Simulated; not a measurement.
**MnSe under changes of volume**

One of the cells (20.443 Å³/atom); the others are scaled copies at fixed shape and fractional positions:

```
Se Mn
1.0
     0.00000    2.73429    2.73429
     2.73429    0.00000    2.73429
     2.73429    2.73429    0.00000
Se Mn
1 1
Cartesian
  2.7343 2.7343 2.7343
  0.0000 0.0000 0.0000
```

The cell is a database's computed one.

| Item | Value |
| --- | --- |
| Program | unnamed code |
| Functional | r2SCAN |
| Potentials or basis | built-in PAW |
| Cutoff | 500 eV (not typed: the program's choice for these potentials) |
| k mesh | 8 × 8 × 8 |
| Occupations | fermi-dirac, width 0.05 eV |
| Spin | collinear spin, ferromagnetic start |
| Starting moments | [0.0, 4.0] μB |

```tsv
volume (Å³/atom)	energy over the lowest point (meV/atom)	pressure (GPa)	moment (μB per cell)
19.216	17.77	4.7	4.94
19.625	?	?	?
20.034	1.91	1.4	4.98
20.443	0.00	0.0	4.99
20.851	1.66	-1.4	4.99
21.260	6.70	-2.6	5.00
21.669	14.81	-3.8	5.00
```

Problem. What does the run at 19.625 Å³/atom give?

Solution. Energy over the lowest point 7.60 meV/atom; pressure 3.0 GPa; moment 4.96 μB per cell.

Worked out: A Birch-Murnaghan fit of order 3 (a polynomial in V^(-2/3)) to the other rows has its minimum at 20.45 Å³/atom with B0 = V·E''(V) = 71 GPa and B' = 2.9. It gives 7.74 meV/atom at 19.625 Å³/atom, against the run's 7.60, and -dE/dV = 3.1 GPa, against 3.0. A parabola through the other rows of the moment, of slope 0.0432 μB per Å³/atom there, gives 4.96 μB, against the run's 4.96.

Energies are extrapolated to zero smearing.

Caveats: the magnetic or orbital state may not be the lowest; a cell with one magnetic atom can't hold antiferromagnetic order, which such compounds often take; the PAW data sets come from PBE, with cores solved anew for the run's functional, which leaves a small shift of forces and pressure.

Run times: 7 timed runs behind this (r2SCAN single point; inputs of 2 atoms) took 9.6 to 12 s of wall time each (median 10 s), on one thread of Intel Xeon at 2.3 GHz. Launch command: `dft run input.yaml --threads 1 --pin off --max-ram 3584MiB --backend cpu --events-out ev --progress --plain --runs-dir out`. The hosts were shared with other jobs. The program was a development build.
